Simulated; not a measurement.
**CdSe (Cadmoselite): the effect of functional**

CdSe (Cadmoselite):

```
CELL_PARAMETERS angstrom
4.38434 0.00000 0.00000
-2.19217 3.79695 0.00000
0.00000 0.00000 7.15768
ATOMIC_POSITIONS crystal
Cd 0.66667 0.33333 0.50000
Cd 0.33333 0.66667 0.00000
Se 0.66667 0.33333 0.88500
Se 0.33333 0.66667 0.38500
```

The cell isn't the ideal one: volume scaled by 1.06.

Alike in all runs:

- Program: an electronic-structure code
- Task: single point
- Potentials or basis: all-electron LAPW, scalar-relativistic
- Cutoff: 245 eV (chosen from the basis error)
- Basis error allowed: 0.002 eV/atom
- k mesh: 7 × 7 × 4
- Occupations: fermi-dirac, width 0.05 eV
- Spin: no spin polarisation

| functional | gap on the mesh (eV) | pressure (GPa) | largest force (eV/Å) |
| --- | --- | --- | --- |
| LDA | 0.31 | -4.3 | 0.20 |
| PBEsol | 0.46 | -2.5 | 0.21 |
| r2SCAN | ? | ? | ? |

Question: What does the run with functional r2SCAN give?

Answer: gap on the mesh 1.06 eV; pressure -1.4 GPa; largest force 0.22 eV/Å.

Wall-clock times with 4 atoms in the input: LDA single point, 33 s; r2SCAN single point, 34 s; PBEsol single point, 37 s. They ran on 2 threads of AMD EPYC 7R43 (Zen 3). This isn't a like-for-like benchmark. The hosts were shared, and the program was a development build.
